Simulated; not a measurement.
# Strain and the gap of CdO₂H₂ (P-3m1)

CdO₂H₂ (P-3m1) from a database structure, relaxed with r2SCAN+rVV10. Space group P-3m1 (No. 164), trigonal; a = 3.502 Å, c = 4.569 Å in the conventional setting, 9.71 Å³ an atom. Cd has 6 O at 2.30 Å; H has 1 O at 0.97 Å; O has 1 H at 0.97 Å and 3 Cd at 2.30 Å.

The axes x, y and z are those of this cell:
```xyz
5
Lattice="3.0297 -1.7510 0.1373 3.0297 1.7510 0.1373 -0.2070 0.0000 4.5644" Properties=species:S:1:pos:R:3 pbc="T T T"
Cd    3.0297    1.5295    0.1373
H     1.9066   -0.2214    2.5877
H     3.9458   -0.2214    2.2513
O     1.8628   -0.2214    3.5523
O     3.9896   -0.2214    1.2867
```

Unstrained: The PBE gap is indirect, 1.780 eV (M to Γ), below the direct gap of 2.152 eV at Γ. r2SCAN gives an indirect gap of 2.305 eV, from M to Γ; the least direct gap is 2.686 eV at Γ. The HSE06 gap is indirect, 3.429 eV (M to Γ), below the direct gap of 3.848 eV at Γ. Meshes: PBE 12×12×6, r2SCAN 12×12×6, HSE06 6×6×4. Strains are changes of length per length, and xy shears are angles. After each strain the atoms were relaxed again with r2SCAN+rVV10 in this cell and within any symmetry left, so distortions that break it or need a larger cell weren't tested; points keep the names that they have in the unstrained zone. The values are computed, spin-unpolarised, and not measurements.

Changes of the least gap in eV (an overlap counts as a negative gap):

| strain | volume change (%) | space group | PBE | r2SCAN | HSE06 |
| --- | --- | --- | --- | --- | --- |
| uniaxial -0.34 % along x | -0.3 | C2/m | +0.005 | +0.006 | +0.006 |
| isotropic -0.35 % on every length | -1.0 | P-3m1 | +0.013 | +0.015 | +0.016 |
| xy shear, engineering strain (angle) +5.36 % | -0.1 | P-1 | -0.053 | -0.055 | -0.056 |

Uniaxial -0.34 % along x, other directions held. HSE06: the gap goes from 3.429 to 3.435 eV (+0.006 eV). Stress change with PBE, compression positive: xx +0.43, yy +0.21, zz +0.13 GPa.

Isotropic -0.35 % on every length. HSE06: the gap goes from 3.429 to 3.444 eV (+0.016 eV). Stress change with PBE, compression positive: xx +0.80, yy +0.80, zz +0.53 GPa. For HSE06, dE_g/d ln V = -1.5 eV over this step.

Xy shear, engineering strain (angle) +5.36 %. HSE06: the gap goes from 3.429 to 3.372 eV (-0.056 eV). Stress change with PBE, compression positive: xx +0.12, yy -0.06, zz +0.09, xy -1.54, yz -0.05 GPa.

Spin-orbit coupling is left out.

The meshes of the hybrids are coarse, so their gaps aren't converged to the digits shown.

Wall-clock times with 5 atoms in the input: PBE single point (4 runs), 4.1 to 7.4 s each; r2SCAN single point (4 runs), 9.7 to 17 s each; HSE06 single point (4 runs), 46 to 59 s each. They ran on 4 threads of Arm Neoverse V1. Launch command: `dft run input.yaml --threads 4 --pin off --max-ram 4608MiB --backend cpu --events-out ev --progress --plain --runs-dir out`. Each time covers all that its run computed. The hosts were shared with other jobs. The program was a development build.
